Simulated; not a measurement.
## Compressing MnAl

Level of theory: DFT PBE, scalar-relativistic, plane waves, PAW. Settings: 420 eV cutoff, 14×14×14 k-mesh, Gaussian smearing of 0.10 eV, collinear spin.

Starting point, cell and atoms relaxed:

```xyz
2
Lattice="2.9445 0.0000 0.0000 0.0000 2.9445 0.0000 0.0000 0.0000 2.9445" Properties=species:S:1:pos:R:3 pbc="T T T"
Mn    1.4722    1.4722    1.4722
Al    0.0000    0.0000    0.0000
```

Cell and atoms are relaxed at each pressure within the symmetry of the start, at zero temperature, so transitions that lower the symmetry aren't seen. The k-mesh given is that at zero pressure and may differ at others. a, b and c are the lengths of the cell vectors above.

Pressures computed: -1, 1, 4, 12, 25, 50, 90 GPa.

At which pressure does the cell have a = 2.951, b = 2.951 and c = 2.951 Å?

About -1 GPa, where V/V0 = 1.007.

Run times: 8 of the runs behind this (inputs of 2 atoms) needed 12 to 30 s of wall time each (median 23 s), on one thread of Intel Xeon 6975P-C (Granite Rapids), where recorded. Some hosts were shared with other jobs. The program was a development build.
